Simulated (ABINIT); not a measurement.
# MnPd (P4/mmm) in ABINIT: convergence with boxcutmin

Aim: find how far boxcutmin must go before the results for MnPd settle, at RPBE. This setting moves, with any that are tied to it; all else stays.

Everything below comes from runs of ABINIT 10.8.3 (patched build). Logs are shortened: lines on timing, memory, paths and dates and some standing lists are left out, and cuts for length are marked. The log counts tension as positive stress, the text compression.

**1. The structure**

Symmetry: P4/mmm, No. 123, tetragonal system. Conventional cell: a = 2.877 Å, b = 2.877 Å, c = 3.585 Å, α = 90.00°, β = 90.00°, γ = 90.00°. Around Pd (site symmetry 4/mmm) lie 8 Mn at 2.71 Å and 4 Pd at 2.88 Å. Mn (site symmetry 4/mmm) is surrounded by 8 Pd at 2.71 Å and 4 Mn at 2.88 Å.

**2. With boxcutmin 1.3**

File run.abi:

```
# Pseudopotentials
pp_dirpath "./"
pseudos "Pd.GGA_PBE-JTH.xml, Mn.GGA_PBE-JTH.xml"

# Structure
acell 3*1.0 Angstrom
rprim
     2.8770000000     0.0000000000     0.0000000000
     0.0000000000     2.8770000000     0.0000000000
     0.0000000000     0.0000000000     3.5850000000
ntypat 2
znucl 46 25
natom 2
typat 1 2
xred
     0.5000000000     0.5000000000     0.5000000000
     0.0000000000     0.0000000000     0.0000000000

# Plane-wave basis
ecut 707.496042 eV
pawecutdg 48.0
pawxcdev 0

# k points
kptopt 1
ngkpt 5 5 5
nshiftk 1
shiftk 0.0 0.0 0.0

# Exchange and correlation
ixc 15

# Bands and occupations
nband 22
occopt 6
tsmear 0.05 eV

# Spin
nsppol 2
spinat
     0.0000000000     0.0000000000     0.0000000000
     0.0000000000     0.0000000000     4.0000000000

# SCF cycle
nstep 100
tolvrs 1.0e-9
boxcutmin 1.3

# Output
iomode 3
prtwf 0
prtden 0
prteig 0
prtebands 0
enunit 2
prtvol 2
```

Potentials or basis: JTH PAW PBE v2.0.

On the command line:

```bash
abinit run.abi > log 2>&1
```

It took 34 s on 1 thread of Intel Xeon 6975P-C (Granite Rapids), shared host; peak memory 0.13 GiB.

Results (log left out):

* Free energy: -6353.5713 eV
* Pressure: 8.6 GPa
* Band gap on the k mesh: none (metal or under the smearing width)
* Net moment: 4.52 μB per cell
* Site moments: Pd +0.38; Mn +3.88 μB
* Valence electrons inside the program's atomic spheres: Pd 16.99; Mn 13.07

**3. With boxcutmin 1.5**

Changes to run.abi since step 2:

```diff
@@ -46,3 +46,3 @@
 tolvrs 1.0e-9
-boxcutmin 1.3
+boxcutmin 1.5
```

Potentials or basis: JTH PAW PBE v2.0.

On the command line:

```bash
abinit run.abi > log 2>&1
```

It took 35 s on 1 thread of Intel Xeon 6975P-C (Granite Rapids), shared host; peak memory 0.13 GiB.

The run converged. Its results:

- Free energy: -6353.5715 eV
- Pressure: 8.6 GPa
- Band gap on the k mesh: none (metal or under the smearing width)
- Net moment: 4.52 μB per cell
- Site moments: Pd +0.38; Mn +3.88 μB
- Valence electrons inside the program's atomic spheres: Pd 16.98; Mn 13.07

**4. With boxcutmin 1.7**

Changes to run.abi since step 3:

```diff
@@ -46,3 +46,3 @@
 tolvrs 1.0e-9
-boxcutmin 1.5
+boxcutmin 1.7
```

On the command line:

```bash
abinit run.abi > log 2>&1
```

It took 39 s on 1 thread of Intel Xeon 6975P-C (Granite Rapids), shared host; peak memory 0.14 GiB.

The run converged. Its results:

```yaml
Free_energy: -6353.5712 eV
Pressure: 8.6 GPa
Band_gap_on_the_k_mesh: none (metal or under the smearing width)
Net_moment: 4.52 μB per cell
Site_moments: Pd +0.38; Mn +3.87 μB
Valence_electrons_inside_the_program's_atomic_spheres: Pd 16.99; Mn 13.06
```

**5. With boxcutmin 1.85**

Changes to run.abi since step 4:

```diff
@@ -46,3 +46,3 @@
 tolvrs 1.0e-9
-boxcutmin 1.7
+boxcutmin 1.85
```

On the command line:

```bash
abinit run.abi > log 2>&1
```

Run time: 41 s. Hardware: 1 thread of Intel Xeon 6975P-C (Granite Rapids), shared host; peak memory 0.15 GiB.

It converged, with:

* Free energy: -6353.5709 eV
* Pressure: 8.6 GPa
* Band gap on the k mesh: none (metal or under the smearing width)
* Net moment: 4.52 μB per cell
* Site moments: Pd +0.38; Mn +3.88 μB
* Valence electrons inside the program's atomic spheres: Pd 16.99; Mn 13.08

**6. With boxcutmin 2**

Changes to run.abi since step 5:

```diff
@@ -46,3 +46,3 @@
 tolvrs 1.0e-9
-boxcutmin 1.85
+boxcutmin 2.0
```

Potentials or basis: JTH PAW PBE v2.0.

On the command line:

```bash
abinit run.abi > log 2>&1
```

Run time: 49 s. Hardware: 1 thread of Intel Xeon 6975P-C (Granite Rapids), shared host; peak memory 0.15 GiB.

Results (log left out):

| Item | Value |
| --- | --- |
| Free energy | -6353.5711 eV |
| Pressure | 8.5 GPa |
| Band gap on the k mesh | none (metal or under the smearing width) |
| Net moment | 4.52 μB per cell |
| Site moments | Pd +0.38; Mn +3.87 μB |
| Valence electrons inside the program's atomic spheres | Pd 16.99; Mn 13.06 |

**7. With boxcutmin 2.3**

Changes to run.abi since step 6:

```diff
@@ -46,3 +46,3 @@
 tolvrs 1.0e-9
-boxcutmin 2.0
+boxcutmin 2.3
```

On the command line:

```bash
abinit run.abi > log 2>&1
```

It took 48 s on 1 thread of Intel Xeon 6975P-C (Granite Rapids), shared host; peak memory 0.17 GiB.

It converged, with:

```yaml
Free_energy: -6353.5713 eV
Pressure: 8.5 GPa
Band_gap_on_the_k_mesh: none (metal or under the smearing width)
Net_moment: 4.52 μB per cell
Site_moments: Pd +0.38; Mn +3.87 μB
Valence_electrons_inside_the_program's_atomic_spheres: Pd 17.00; Mn 13.06
```

**8. With boxcutmin 2.7**

Changes to run.abi since step 7:

```diff
@@ -46,3 +46,3 @@
 tolvrs 1.0e-9
-boxcutmin 2.3
+boxcutmin 2.7
```

Potentials or basis: JTH PAW PBE v2.0.

On the command line:

```bash
abinit run.abi > log 2>&1
```

run.abo:

```text
.Version 10.8.3 of ABINIT
 Symmetries : space group P4/m m m (#123); Bravais tP (primitive tetrag.)
================================================================================
 Values of the parameters that define the memory need of the present run
     intxc =       0    ionmov =       0      iscf =      17    lmnmax =      18
     lnmax =       6     mgfft =      45  mpssoang =       3    mqgrid =    3001
     natom =       2  nloc_mem =       2    nspden =       2   nspinor =       1
    nsppol =       2      nsym =      16    n1xccc =       1    ntypat =       2
    occopt =       6   xclevel =       2
       mpw =        1284          nfft =       58320          nkpt =          18
 PAW method is used; the additional fine FFT grid is defined by:
   mgfftf=        60    nfftf =    138240
================================================================================
================================================================================

--------------------------------------------------------------------------------
------------- Echo of variables that govern the present computation ------------
--------------------------------------------------------------------------------
 -outvars: echo values of preprocessed input variables --------
            acell      1.8897261259E+00  1.8897261259E+00  1.8897261259E+00 Bohr
              amu      1.06420000E+02  5.49380500E+01
        boxcutmin      2.70000000E+00
        bxctmindg      2.70000000E+00
             ecut      2.60000000E+01 Hartree
           enunit           2
              ixc          15
         kptrlatt        5    0    0      0    5    0      0    0    5
          kptrlen      2.71837103E+01
            natom           2
            nband          22
            ngfft          36      36      45
          ngfftdg          48      48      60
             nkpt          18
           nspden           2
           nsppol           2
            nstep         100
             nsym          16
           ntypat           2
           occopt           6
        pawecutdg      4.80000000E+01 Hartree
         pawxcdev           0
           prtden           0
        prtebands           0
           prteig           0
           prtvol           2
            prtwf           0
            rprim      2.8770000000E+00  0.0000000000E+00  0.0000000000E+00
                       0.0000000000E+00  2.8770000000E+00  0.0000000000E+00
                       0.0000000000E+00  0.0000000000E+00  3.5850000000E+00
          spgroup         123
           spinat      0.0000000000E+00  0.0000000000E+00  0.0000000000E+00
                       0.0000000000E+00  0.0000000000E+00  4.0000000000E+00
           tolvrs      1.00000000E-09
           tsmear      1.83746611E-03 Hartree
            typat      1  2
           useylm           1
           xangst      1.4385000000E+00  1.4385000000E+00  1.7925000000E+00
                       0.0000000000E+00  0.0000000000E+00  0.0000000000E+00
            xcart      2.7183710321E+00  2.7183710321E+00  3.3873340807E+00
                       0.0000000000E+00  0.0000000000E+00  0.0000000000E+00
             xred      5.0000000000E-01  5.0000000000E-01  5.0000000000E-01
                       0.0000000000E+00  0.0000000000E+00  0.0000000000E+00
[... 764 lines left out ...]
)Next maximum=    2.2076E+00  at reduced coord.    0.0000    0.0000    0.9833
)     Minimum=    1.9583E-02  at reduced coord.    0.0000    0.0000    0.5000
)Next minimum=    1.9630E-02  at reduced coord.    0.0000    0.0000    0.4833
   Integrated=    3.3000E+01
 Spin up density      [el/Bohr^3]
)     Maximum=    1.4354E+00  at reduced coord.    0.0000    0.0000    0.0000
)Next maximum=    1.4249E+00  at reduced coord.    0.0000    0.0000    0.9833
)     Minimum=    9.7641E-03  at reduced coord.    0.0000    0.0000    0.5000
)Next minimum=    9.7907E-03  at reduced coord.    0.0208    0.0000    0.5000
   Integrated=    1.8761E+01
 Spin down density    [el/Bohr^3]
)     Maximum=    7.8493E-01  at reduced coord.    0.0000    0.0000    0.0000
)Next maximum=    7.8274E-01  at reduced coord.    0.0000    0.0000    0.9833
)     Minimum=    9.0856E-03  at reduced coord.    0.5000    0.0000    0.0000
)Next minimum=    9.0856E-03  at reduced coord.    0.0000    0.5000    0.0000
   Integrated=    1.4239E+01
 Magnetization (spin up - spin down) [el/Bohr^3]
)     Maximum=    6.5047E-01  at reduced coord.    0.0000    0.0000    0.0000
)Next maximum=    6.4216E-01  at reduced coord.    0.0000    0.0000    0.9833
)     Minimum=   -1.9903E-03  at reduced coord.    0.5000    0.0000    0.4500
)Next minimum=   -1.9903E-03  at reduced coord.    0.0000    0.5000    0.4500
   Integrated=    4.5218E+00
 Relative magnetization (=zeta, between -1 and 1)
)     Maximum=    4.9903E-01  at reduced coord.    0.0000    0.6667    0.0000
)Next maximum=    4.9903E-01  at reduced coord.    0.0000    0.3333    0.0000
)     Minimum=   -8.2151E-02  at reduced coord.    0.5000    0.5000    0.0000
)Next minimum=   -8.1716E-02  at reduced coord.    0.5000    0.5000    0.0167

--- !EnergyTerms
iteration_state     : {dtset: 1, }
comment             : Components of total free energy in Hartree
kinetic             :  2.57068768577143E+01
hartree             :  3.75292284388082E+01
xc                  : -7.99974008888152E+00
Ewald energy        : -1.70071758898795E+02
psp_core            :  1.24219503399748E+01
local_psp           : -1.13304769385993E+02
PAW spherical_terms : -1.77712094864493E+01
internal            : -2.33489422223621E+02
'-kT*entropy'       : -2.58754613346927E-05
total_energy        : -2.33489448099082E+02
total_energy_eV     : -6.35357155658505E+03
...

--- !EnergyTermsDC
iteration_state     : {dtset: 1, }
comment             : '"Double-counting" decomposition of free energy'
band_energy         : -2.33986477414727E+01
Ewald energy        : -1.70071758898795E+02
psp_core            :  1.24219503399748E+01
xc_dc               : -3.57781492500340E+01
PAW spherical_terms : -1.66628038224151E+01
internal            : -2.33489409372741E+02
'-kT*entropy'       : -2.58754613346927E-05
total_energy_dc     : -2.33489435248203E+02
total_energy_dc_eV  : -6.35357120689482E+03
...

--- !EnergyTermsWithPAWCore
iteration_state     : {dtset: 1, }
comment             : 'Components of total free energy, including PAW core contributions'
Total energy        : -6.20513971042130E+03
Total energy DC     : -6.20513969757042E+03
Total energy (eV)   : -1.68850453370549E+05
Total energy DC (eV): -1.68850453020858E+05
...

 Cartesian components of stress tensor (hartree/bohr^3)
  sigma(1 1)= -3.87091366E-04  sigma(3 2)=  0.00000000E+00
  sigma(2 2)= -3.87091366E-04  sigma(3 1)=  0.00000000E+00
  sigma(3 3)= -9.64517262E-05  sigma(2 1)=  0.00000000E+00

-Cartesian components of stress tensor (GPa)         [Pressure=  8.5383E+00 GPa]
- sigma(1 1)= -1.13886212E+01  sigma(3 2)=  0.00000000E+00
- sigma(2 2)= -1.13886212E+01  sigma(3 1)=  0.00000000E+00
- sigma(3 3)= -2.83770776E+00  sigma(2 1)=  0.00000000E+00

== END DATASET(S) ==============================================================
================================================================================

 -outvars: echo values of variables after computation  --------
            acell      1.8897261259E+00  1.8897261259E+00  1.8897261259E+00 Bohr
           etotal     -2.3348943525E+02
            fcart     -0.0000000000E+00 -0.0000000000E+00 -0.0000000000E+00
                      -0.0000000000E+00 -0.0000000000E+00 -0.0000000000E+00
            rprim      2.8770000000E+00  0.0000000000E+00  0.0000000000E+00
                       0.0000000000E+00  2.8770000000E+00  0.0000000000E+00
                       0.0000000000E+00  0.0000000000E+00  3.5850000000E+00
           strten     -3.8709136563E-04 -3.8709136563E-04 -9.6451726248E-05
                       0.0000000000E+00  0.0000000000E+00  0.0000000000E+00
           xangst      1.4385000000E+00  1.4385000000E+00  1.7925000000E+00
                       0.0000000000E+00  0.0000000000E+00  0.0000000000E+00
             xred      5.0000000000E-01  5.0000000000E-01  5.0000000000E-01
                       0.0000000000E+00  0.0000000000E+00  0.0000000000E+00
 Calculation completed.
```

Run time: 69 s. Hardware: 1 thread of Intel Xeon 6975P-C (Granite Rapids), shared host; peak memory 0.21 GiB.

What came out:

| Quantity | Value |
| --- | --- |
| Free energy | -6353.5712 eV |
| Pressure | 8.5 GPa |
| Band gap on the k mesh | none (metal or under the smearing width) |
| Net moment | 4.52 μB per cell |
| Site moments | Pd +0.38; Mn +3.87 μB |
| Valence electrons inside the program's atomic spheres | Pd 16.99; Mn 13.06 |

**9. Summary**

```tsv
boxcutmin	energy less the tightest run (meV/atom)	pressure (GPa)	SCF cycles	CPU time (s)	peak memory (GiB)
1.3	-0.03	8.56	24	34	0.13
1.5	-0.15	8.65	24	35	0.13
1.7	0.00	8.59	24	39	0.14
1.85	0.17	8.63	23	41	0.15
2	0.07	8.55	25	49	0.15
2.3	-0.06	8.52	24	48	0.17
2.7	0.00	8.54	25	69	0.21
```

Against the tightest run, the energy stays within 1 meV/atom from 1.3 on; the pressure stays within 0.1 GPa from 1.7 on. The tightest run that finished is the yardstick and may itself not be fully converged.

Caveats: all runs use coarse meshes; the PAW data sets were made with another functional, which shifts forces and pressure a little.
